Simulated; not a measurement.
# Ta2Se (P4/nmm): settings compared, part 2 of 2

### 3 Band structure, r2SCAN+U

Contents of input.yaml:

```yaml
crystal:
  lattice:
    - [3.375, 0.0, 0.0]
    - [0.0, 3.375, 0.0]
    - [0.0, 0.0, 9.832]
  atoms:
    - { symbol: Ta, position: [0.0, 0.5, 0.9224] }
    - { symbol: Ta, position: [0.5, 0.0, 0.0776] }
    - { symbol: Ta, position: [0.0, 0.5, 0.2447] }
    - { symbol: Ta, position: [0.5, 0.0, 0.7553] }
    - { symbol: Se, position: [0.0, 0.5, 0.6335] }
    - { symbol: Se, position: [0.5, 0.0, 0.3665] }
hamiltonian:
  xc: r2scan
  pseudopotentials: { kind: paw }
  hubbard: { sites: [{ species: Ta, l: d, u_eff: 1.0 }] }
kpoints:
  mp_grid: { grid: [8, 8, 3] }
  band_path:
    path:
      - [[0.0, 0.0, 0.0], [0.0, 0.5, 0.0], [0.5, 0.5, 0.0], [0.0, 0.0, 0.0], [0.0, 0.0, 0.5], [0.0, 0.5, 0.5], [0.5, 0.5, 0.5], [0.0, 0.0, 0.5]]
      - [[0.0, 0.5, 0.0], [0.0, 0.5, 0.5]]
      - [[0.5, 0.5, 0.0], [0.5, 0.5, 0.5]]
    npoints: 14
scf:
  occupations: { method: fermi_dirac, width: 0.05 }
  n_extra_bands: 15
output:
  forces: true
  stress: true
  eigenvalues: true
  fatbands: false
```

Potentials or basis: built-in PAW.

On the command line:

```
> dft run input.yaml --threads 2 --pin off --max-ram 5632MiB --backend cpu --events-out ev --progress --plain --runs-dir out
```

The program printed:

```text
Warning: RAYON_NUM_THREADS=2 ignored (pool sized by the plan → 2); use --threads N
Ta: projections on atomic orbitals take those of the free atom [Kr 4d10 4f14] 5s2 5p6 5d3 6s2, of charge +0.00 (hamiltonian.pseudopotentials.projection_atoms); the dataset's partial waves leave at most 6.0e-5 of an orbital's norm unspanned inside its sphere
Se: projections on atomic orbitals take those of the free atom [Ar] 3d10 4s2 4p4, of charge +0.00 (hamiltonian.pseudopotentials.projection_atoms); the dataset's partial waves leave at most 2.3e-6 of an orbital's norm unspanned inside its sphere
scf.n_extra_bands = 15 over 42 filled bands (N_el = 84.0): the run solves 57 bands
Engine: dft, aarch64-unknown-linux-gnu
Pseudopotentials: kind: paw
Pseudopotential: Ta, paw, valence charge 13, recommended cutoff 500 eV (meta_gga), Ta.paw
Pseudopotential: Se, paw, valence charge 16, recommended cutoff 500 eV (meta_gga), Se.paw
Functional definition: r2SCAN
  parameter k0 = 0.174
  parameter k1 = 0.065
  parameter a1 = 4.9479
  exchange = r2scan_x(k0 = k0, k1 = k1, a1 = a1)
  correlation = r2scan_c
Crystal: 6 atoms, lattice volume = 111.993 Å³
Basis set: ecut = 500 eV, 2835 PW (Γ), exchange–correlation on 100×100×288 points (64 copies of the dense FFT grid, shifted against one another)
Bands: 57, of which v1, the nominal top of the filled ones, is band 42 counted from 1 (41 counted from 0)
Symmetry: 16 space group operations
Space group: P4/nmm (ITA 129), of the structure as read, at distance tolerance 4.8e-5 Å
k-points: 30 of 192
Non-local potential: Ta, projectors of the file, l = 0: 3, l = 1: 2, l = 2: 2, l = 3: 1
Non-local potential: Se, projectors of the file, l = 0: 2, l = 1: 2, l = 2: 3, l = 3: 1
PAW form: soft (Blöchl's): semilocal exchange-correlation on the pseudo side does not see the compensation charge
PAW frozen core: Ta, regenerated for the run's functional (the file was generated under x = pbe(κ = 0.804, μ = 0.2195149727645171), c = pbe(β = 0.06672455060314922))
PAW frozen core: Se, regenerated for the run's functional (the file was generated under x = pbe(κ = 0.804, μ = 0.2195149727645171), c = pbe(β = 0.06672455060314922))
PAW one-centre angular grid: Ta, 590 points (default); XC on 160 Gauss nodes
PAW one-centre angular grid: Se, 590 points (default); XC on 160 Gauss nodes
Initial density: superposition of atomic densities (chi_scale 0.1, normalization cell, long waves of neutral atoms (reshape's long-wave potential 2.68 eV rms, cloud 2.90 Å wide))
Initial wavefunctions: pseudopotential atomic-orbital guess
Functional: x = r2scan, c = r2scan; τ floored in thin density (d = 2e-4 eV/Å³)
SCF iter   1: F=—  HF=-50756.610291 eV  |F-HF|=—  |Δ(HF+E_count)|=         —  Δρ=1.50e-1  dr2=3.39e2  dr2_τ=2.07e0  ethr=3.10e-3  ⟨swp⟩=6.4  Hψ=6928  notcnv=0  defer=25
preconditioner: auto → Kerker (q_TF=auto, 2.601 Å⁻¹)  [metal: Δε(μ)=0.017 eV  Ē_g=8.008 eV  σ=0.050 eV  W_gap=0.09  n_scr=28 (ndim 8)  ℏωp=19.8 eV  f_vac=0.000  D(μ)=3.42/eV (n_scr^D=26)]
SCF iter   2: F=—  HF=-50738.995642 eV  |F-HF|=—  |Δ(HF+E_count)|=    1.76e1  Δρ=6.88e-2  dr2=8.50e1  dr2_τ=9.92e-1  ethr=3.10e-3  ⟨swp⟩=3.9  Hψ=3847  notcnv=0  defer=119
SCF iter   3: F=—  HF=-50733.864621 eV  |F-HF|=—  |Δ(HF+E_count)|=    5.13e0  Δρ=3.60e-2  dr2=2.44e1  dr2_τ=3.97e-1  ethr=3.10e-3  ⟨swp⟩=3.1  Hψ=3638  notcnv=0  defer=183
SCF iter   4: F=—  HF=-50731.868123 eV  |F-HF|=—  |Δ(HF+E_count)|=    2.00e0  Δρ=1.86e-2  dr2=1.36e0  dr2_τ=2.49e-2  ethr=3.10e-3  ⟨swp⟩=3.6  Hψ=2972  notcnv=0  defer=166
SCF iter   5: F=—  HF=-50731.879914 eV  |F-HF|=—  |Δ(HF+E_count)|=   1.18e-2  Δρ=8.41e-3  dr2=1.24e-1  dr2_τ=1.26e-2  ethr=1.62e-3  ⟨swp⟩=3.0  Hψ=2665  notcnv=0  defer=151
SCF iter   6: F=—  HF=-50731.893929 eV  |F-HF|=—  |Δ(HF+E_count)|=   1.40e-2  Δρ=2.20e-3  dr2=1.49e-2  dr2_τ=7.17e-4  ethr=1.47e-4  ⟨swp⟩=2.7  Hψ=2385  notcnv=0  defer=151
SCF iter   7: F=—  HF=-50731.893526 eV  |F-HF|=—  |Δ(HF+E_count)|=   4.03e-4  Δρ=1.19e-3  dr2=5.26e-3  dr2_τ=2.62e-4  ethr=1.78e-5  ⟨swp⟩=2.0  Hψ=2722  notcnv=0  defer=151
SCF iter   8: F=—  HF=-50731.892825 eV  |F-HF|=—  |Δ(HF+E_count)|=   7.01e-4  Δρ=5.23e-4  dr2=8.73e-4  dr2_τ=4.63e-5  ethr=6.26e-6  ⟨swp⟩=2.0  Hψ=2691  notcnv=0  defer=151
SCF iter   9: F=—  HF=-50731.892733 eV  |F-HF|=—  |Δ(HF+E_count)|=   9.22e-5  Δρ=1.13e-4  dr2=3.27e-5  dr2_τ=6.22e-7  ethr=1.04e-6  ⟨swp⟩=2.0  Hψ=1942  notcnv=0  defer=151
SCF iter  10: F=—  HF=-50731.892740 eV  |F-HF|=—  |Δ(HF+E_count)|=   6.48e-6  Δρ=2.56e-5  dr2=8.85e-7  dr2_τ=4.14e-8  ethr=3.90e-8  ⟨swp⟩=2.0  Hψ=2213  notcnv=0  defer=151
SCF iter  11: F=—  HF=-50731.892740 eV  |F-HF|=—  |Δ(HF+E_count)|=   5.10e-7  Δρ=7.53e-6  dr2=2.20e-7  dr2_τ=1.17e-8  ethr=1.19e-10  ⟨swp⟩=13.2  Hψ=9752  notcnv=0
SCF iter  12: F=-50731.892740 eV  HF=-50731.892740 eV  |F-HF|=1.06e-9  |Δ(HF+E_count)|=   1.40e-8  Δρ=1.85e-6  dr2=4.72e-9  dr2_τ=5.81e-10  ethr=1.19e-10  ⟨swp⟩=4.0  Hψ=4720  notcnv=0
SCF 1 converged in 12 iterations: F = -50731.892740 eV  dr2 = 4.72e-9
NSCF: frozen V_eff on 129 k-points
SCF converged after 12 iterations
Free energy (F): -50731.892740 eV
Harris-Foulkes:  -50731.892740 eV  (|F-HF|=1.06e-9)
Internal energy: -50731.868158 eV  (E = F + TS)
E sigma→0 (E₀):  -50731.880449 eV
Entropy (-TS):   -0.024582 eV (-4.097 meV/atom)
Fermi energy:    16.986284 eV
--- Per-component energies (eV) ---
  E_band       = -1156.202352
  E_kinetic    = 1710.454540
  E_local      = -6680.682581  (includes V_loc(G=0)·N_el)
  E_nonlocal   = -1130.707624
  E_hartree    = 3030.503528
  E_xc         = -1017.318973
  E_vxc        = -1103.440888  (∫ρ·V_xc dr)
  E_hubbard    = 4.752223  (on-site DFT+U / exact-exchange correction)
  E_vhub       = 1.341641  (the Hubbard potential's part of the band-sum identity)
  E_paw        = -37542.563683  (= ΣΔE_a)
  E_vpaw       = -69.089488  (= ΣTr[D̂ρ^β])
  E_aug_tail   = -0.000104  (compensation charges beyond the density's cutoff)
  E_vtau       = 54.913527  (kinetic-family band-sum trace: ∫τ·v_τ [+ j·A + Jᵃ·Aᵃ] dr)
  E_ewald      = -9099.750821
  E_core_change = -6.554662  (= ΣΔE_core)
  E_smearing   = -0.024582  (= −TS)
  E_closure    = -0.000000  (closes the sum)
  Σ components = -50731.892740   (vs F -50731.892740, Δ=0.00e0)
--- Forces (eV/Å), atoms counted from 1 ---
  atom   1  Ta     0.00000000     0.00000000    -0.07819535
  atom   2  Ta     0.00000000     0.00000000     0.07819535
  atom   3  Ta    -0.00000000     0.00000000    -0.04862958
  atom   4  Ta    -0.00000000     0.00000000     0.04862958
  atom   5  Se     0.00000000     0.00000000     0.12321370
  atom   6  Se     0.00000000     0.00000000    -0.12321370
  max |Σ_I F_I| component: 7.05e-19 eV/Å
--- Stress (GPa, compression-positive) ---
        1.185092       0.000000       0.000000
        0.000000       1.185092       0.000000
        0.000000       0.000000       2.047097
  P = ⅓ Tr σ = 1.4724 GPa (14.724 kbar)
--- Band table (eV; the first three rows and the last of 30) ---
  k-point 0: bands = ["-53.4855", "-53.4845", "-52.4666", "-52.3451", "-32.9372", "-32.9369", "-32.9317", "-32.9317", "-32.9307", "-32.9307", "-32.9196", "-32.9192", "-32.9140", "-32.9137", "-19.3981", "-19.3981", "-19.3818", "-19.3818", "-19.3209", "-19.2778", "-18.5869", "-18.4070", "-18.4070", "-18.1681", "-17.9198", "-17.9198", "0.4752", "1.1387", "8.6185", "10.9341", "11.1438", "12.6980", "12.8623", "13.4886", "13.4886", "13.6571", "14.0550", "14.0550", "15.8390", "16.8916", "17.0836", "17.0836", "17.2546", "17.2546", "17.7746", "18.3746", "18.7397", "19.3744", "19.4075", "19.4075", "19.5341", "19.8723", "20.7655", "21.1435", "22.4016", "22.4280", "22.4913"]
  k-point 1: bands = ["-53.4854", "-53.4846", "-52.4666", "-52.3451", "-32.9372", "-32.9369", "-32.9317", "-32.9317", "-32.9307", "-32.9307", "-32.9196", "-32.9192", "-32.9140", "-32.9137", "-19.3981", "-19.3981", "-19.3818", "-19.3818", "-19.3214", "-19.2772", "-18.5869", "-18.4070", "-18.4070", "-18.1681", "-17.9198", "-17.9198", "0.4921", "1.1156", "8.9435", "9.8251", "12.1395", "12.7049", "12.8301", "13.4980", "13.4980", "13.6380", "14.0420", "14.0420", "15.8717", "16.8931", "17.0825", "17.0825", "17.2441", "17.2441", "17.7705", "18.1085", "18.2347", "19.3114", "19.4878", "19.4878", "19.5392", "20.1867", "20.8431", "21.1951", "22.2999", "22.2999", "22.3973"]
  k-point 2: bands = ["-53.4842", "-53.4834", "-52.4615", "-52.3491", "-32.9370", "-32.9368", "-32.9317", "-32.9316", "-32.9308", "-32.9307", "-32.9198", "-32.9195", "-32.9136", "-32.9133", "-19.4270", "-19.4240", "-19.3892", "-19.3754", "-19.3298", "-19.2772", "-18.5787", "-18.4505", "-18.3923", "-18.1286", "-17.9408", "-17.9401", "0.6246", "1.2647", "8.8682", "10.9854", "11.0711", "12.4214", "12.8178", "12.9211", "13.4006", "13.6572", "13.8977", "14.4041", "15.9741", "16.4920", "16.6020", "16.8986", "17.1731", "17.2815", "17.6719", "18.5997", "18.6937", "18.7095", "19.6682", "19.7030", "20.0747", "20.5623", "21.0422", "21.6297", "21.8006", "22.0534", "22.8040"]
  k-point 29: bands = ["-53.4700", "-53.4700", "-52.3939", "-52.3939", "-32.9350", "-32.9350", "-32.9328", "-32.9328", "-32.9315", "-32.9315", "-32.9213", "-32.9213", "-32.9084", "-32.9084", "-19.6051", "-19.6051", "-19.5666", "-19.5666", "-19.2285", "-19.2285", "-18.6210", "-18.6210", "-18.3754", "-18.3754", "-17.9544", "-17.9544", "2.3160", "2.3160", "10.1167", "10.1167", "10.8865", "10.8865", "11.5041", "11.5041", "13.5321", "13.5321", "14.6516", "14.6516", "14.8576", "14.8576", "16.3213", "16.3213", "18.0880", "18.0880", "20.0850", "20.0850", "20.3809", "20.3809", "20.5915", "20.5915", "21.0270", "21.0270", "21.5661", "21.5661", "21.6794", "21.6794", "23.6984"]
Occupation matrices written to <dir>
```

It took 49 s on 2 threads of Arm Neoverse V1, shared host; peak memory 1.3 GiB.

Results:

```
Free energy            : -50731.8927 eV
Pressure               : 1.5 GPa
Largest force          : 0.123 eV/Å
Band gap on the k mesh : none (metal or under the smearing width)
```

Forces on the atoms (eV/Å):
```
Ta   0.000  0.000 -0.078
Ta   0.000  0.000  0.078
Ta   0.000  0.000 -0.049
Ta   0.000  0.000  0.049
Se   0.000  0.000  0.123
Se   0.000  0.000 -0.123
```

Levels at the corners of the path, in eV from the Fermi level:
```tsv
point	band 38	band 39	band 40	band 41	band 42	band 43	band 44	band 45	band 46	band 47
Γ	-2.93	-1.15	-0.09	0.10	0.10	0.27	0.27	0.79	1.39	1.75
X	-1.61	-1.53	-1.53	-1.31	-1.31	0.53	0.53	1.22	1.22	2.71
M	-2.33	-2.13	-2.13	-0.68	-0.68	1.51	1.51	3.01	3.01	3.39
Γ	-2.93	-1.15	-0.09	0.10	0.10	0.27	0.27	0.79	1.39	1.75
Z	-2.95	-1.10	-0.09	0.10	0.10	0.25	0.25	0.78	1.03	1.12
R	-2.20	-1.58	-1.58	-1.11	-1.11	0.77	0.77	1.45	1.45	2.57
A	-2.33	-2.13	-2.13	-0.66	-0.66	0.98	0.98	3.12	3.12	3.39
Z	-2.95	-1.10	-0.09	0.10	0.10	0.25	0.25	0.78	1.03	1.12
X	-1.61	-1.53	-1.53	-1.31	-1.31	0.53	0.53	1.22	1.22	2.71
R	-2.20	-1.58	-1.58	-1.11	-1.11	0.77	0.77	1.45	1.45	2.57
M	-2.33	-2.13	-2.13	-0.68	-0.68	1.51	1.51	3.01	3.01	3.39
A	-2.33	-2.13	-2.13	-0.66	-0.66	0.98	0.98	3.12	3.12	3.39
```

Eigenvalues of the final occupation matrices:
```tsv
site	spin	trace	eigenvalues
site 1	1	2.05	0.30 0.33 0.45 0.48 0.48
site 2	1	2.05	0.30 0.33 0.45 0.48 0.48
site 3	1	2.03	0.35 0.37 0.40 0.46 0.46
site 4	1	2.03	0.35 0.37 0.40 0.46 0.46
```

Caveat: spin-orbit coupling is left out, which moves the levels of the heavy elements; U without spin polarisation on a metal has little footing; the PAW data sets come from PBE, with cores solved anew for the run's functional, which leaves a small shift of forces and pressure.

### 4 Band structure, r2SCAN+U

input.yaml: that of step 3 with these lines changed.

```diff
@@ -15,3 +15,3 @@
   pseudopotentials: { kind: paw }
-  hubbard: { sites: [{ species: Ta, l: d, u_eff: 1.0 }] }
+  hubbard: { sites: [{ species: Ta, l: d, u_eff: 2.0 }] }
 kpoints:
```

On the command line:

```
> dft run input.yaml --threads 2 --pin off --max-ram 5632MiB --backend cpu --events-out ev --progress --plain --runs-dir out
```

Run time: 50 s. Hardware: 2 threads of Arm Neoverse V1, shared host; peak memory 1.3 GiB.

The run converged. Its results:

```
Free energy            : -50727.1523 eV
Pressure               : 2.3 GPa
Largest force          : 0.185 eV/Å
Band gap on the k mesh : none (metal or under the smearing width)
```

Forces on the atoms (eV/Å):
```
Ta   0.000  0.000 -0.185
Ta   0.000  0.000  0.185
Ta   0.000  0.000  0.020
Ta   0.000  0.000 -0.020
Se   0.000  0.000  0.096
Se   0.000  0.000 -0.096
```

Stress tensor (GPa, compression positive):
```
1.94 0.00 0.00
0.00 1.94 0.00
0.00 0.00 3.06
```

Levels at the corners of the path, in eV from the Fermi level:
```csv
point,band 40,band 41,band 42,band 43,band 44,band 45
Γ,-0.05,0.05,0.05,0.23,0.23,0.88
X,-1.55,-1.22,-1.22,0.51,0.51,1.19
M,-2.18,-0.72,-0.72,1.54,1.54,3.09
Γ,-0.05,0.05,0.05,0.23,0.23,0.88
Z,-0.04,0.05,0.05,0.21,0.21,0.87
R,-1.59,-1.05,-1.05,0.77,0.77,1.42
A,-2.17,-0.69,-0.69,1.01,1.01,3.18
Z,-0.04,0.05,0.05,0.21,0.21,0.87
X,-1.55,-1.22,-1.22,0.51,0.51,1.19
R,-1.59,-1.05,-1.05,0.77,0.77,1.42
M,-2.18,-0.72,-0.72,1.54,1.54,3.09
A,-2.17,-0.69,-0.69,1.01,1.01,3.18
```

Eigenvalues of the final occupation matrices:
```
  site  spin  trace               eigenvalues
site 1     1   2.05  0.29 0.32 0.45 0.49 0.49
site 2     1   2.05  0.29 0.32 0.45 0.49 0.49
site 3     1   2.02  0.34 0.36 0.39 0.46 0.46
site 4     1   2.02  0.34 0.36 0.39 0.46 0.46
```

Caveat: spin-orbit coupling is left out, which moves the levels of the heavy elements; U without spin polarisation on a metal has little footing; the PAW data sets come from PBE, with cores solved anew for the run's functional, which leaves a small shift of forces and pressure.

### 5 Overview

| level | U | hubbard projectors | double counting | gap on the mesh (eV) | pressure (GPa) | largest force (eV/Å) |
| --- | --- | --- | --- | --- | --- | --- |
| r2SCAN | - | - | - | none | 0.7 | 0.15 |
| r2SCAN+U | Ta d U = 1 eV | ortho-atomic (the default) | fll (the default) | none | 1.5 | 0.12 |
| r2SCAN+U | Ta d U = 2 eV | ortho-atomic (the default) | fll (the default) | none | 2.3 | 0.19 |

Alike in all rows: task band structure; potentials or basis built-in PAW; no spin polarisation; cell as given; k mesh 8 × 8 × 3; cutoff (eV) 500; smearing fermi-dirac 0.05 eV.

Every run on the cell as given and a fine mesh finds a metal. The pressure there spans 0.7 GPa (r2SCAN) to 2.3 GPa (r2SCAN+U); a positive pressure means that this level wants a larger cell, a negative one a smaller.

Caveats: spin-orbit coupling is left out, which moves the levels of the heavy elements; the PAW data sets come from PBE, with cores solved anew for the run's functional, which leaves a small shift of forces and pressure; U without spin polarisation on a metal has little footing (some runs).

Total energies depend on the potentials used, so only differences within one code and one set of settings carry meaning.
